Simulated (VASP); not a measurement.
BaO: single point with PBE

The system is BaO.

```
CELL_PARAMETERS angstrom
3.81293 0.00000 0.00000
-1.90646 3.30209 0.00000
0.00000 0.00000 6.64335
ATOMIC_POSITIONS crystal
Ba 0.33333 0.66667 0.25000
Ba 0.66667 0.33333 0.75000
O 0.00000 0.00000 0.50000
O 0.00000 0.00000 0.00000
```

The cell comes from a database or a generator and needn't be the stable form of this composition.

* Program: VASP 6.6.1
* Task: single point
* Functional: PBE
* Potentials or basis: VASP PAW PBE potentials, release 64 (Ba_sv, O)
* Cutoff: 520 eV
* k mesh: 9 × 9 × 4
* Occupations: gaussian, width 0.02 eV
* Spin: no spin polarisation
* Dipole correction: no
* Further INCAR settings: ALGO = Normal; EDIFF = 1e-07; NBANDS = 24

```yaml
Pressure: 1.7 GPa
Band_gap_on_the_k_mesh: 2.42 eV, indirect (least direct gap 2.51 eV)
```

Stress tensor (GPa, compression positive):
```
1.74 0.00 0.00
0.00 1.74 0.00
0.00 0.00 1.62
```

Levels at points of the mesh, in eV from the valence-band top:
```tsv
k point	band 14	band 15	band 16	band 17	band 18	band 19
(0.00, 0.00, 0.00)	-0.87	-0.87	0.00	3.16	3.94	4.10
(0.00, 0.00, 0.50)	-0.97	-0.97	-0.97	4.06	4.06	5.56
```

Run time: 31 s on 1 thread of Intel(R) Xeon(R) 6975P-C (Granite Rapids), with other jobs on the host, peak memory 0.22 GiB.

Caveat: spin-orbit coupling is left out, which moves the levels of the heavy elements; an odd mesh through Γ misses points on the zone boundary, where band edges often lie.
